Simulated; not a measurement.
Write the native input for the program that does the following.

| Quantity | Value |
| --- | --- |
| Task | single point |
| Functional | r2SCAN |
| Potentials or basis | all-electron LAPW, scalar-relativistic |
| Cutoff | 316 eV (chosen from the basis error) |
| Basis error allowed | 0.001 eV/atom |
| k mesh | 11 × 9 × 9 |
| Occupations | fermi-dirac, width 0.05 eV |
| Spin | collinear spin, ferromagnetic start |
| Starting moments | [3.0, 3.0] μB |

Crystal: Fe.

```
CELL_PARAMETERS angstrom
2.99688 1.94174 1.96511
1.49844 3.88348 1.96511
1.49844 1.94174 3.93021
ATOMIC_POSITIONS crystal
Fe 0.00000 0.00000 0.00000
Fe 0.50000 0.50000 0.50000
```

These files were run (other wordings do the same):

input.yaml

```yaml
crystal:
  lattice:
    - [2.9968794198, 1.9417396906, 1.9651051623]
    - [1.4984397099, 3.8834793812, 1.9651051623]
    - [1.4984397099, 1.9417396906, 3.9302103246]
  atoms:
    - { symbol: Fe, position: [0.0, 0.0, 0.0], spin: 3.0 }
    - { symbol: Fe, position: [0.5, 0.5, 0.5], spin: 3.0 }
kpoints:
  mp_grid: { grid: [11, 9, 9] }
scf:
  occupations: { method: fermi_dirac, width: 0.05 }
hamiltonian:
  xc: r2scan
  pseudopotentials: { kind: all_electron, lapw: { basis_error: 0.001 } }
magnetization:
  spin_polarized: true
output:
  forces: true
  stress: true
  eigenvalues: true
```

Potentials or basis: all-electron LAPW, scalar-relativistic.

Command:

```sh
$ dft run input.yaml --threads 2 --pin off --max-ram 6144MiB --backend cpu --events-out ev --progress --plain --runs-dir out
```

Results of the run:

```yaml
Pressure: 6.3 GPa
Band_gap_on_the_k_mesh: none (metal or under the smearing width)
Net_moment: 5.28 μB per cell
Absolute_moment: 5.87 μB per cell
Site_moments: Fe +2.77 μB
```

Caveat: the k mesh is thin for a metal, which can move the energy by tens of meV per atom.

Run time: 3.6 min on 2 threads of Arm Neoverse N1, with other jobs on the host, peak memory 1.6 GiB.
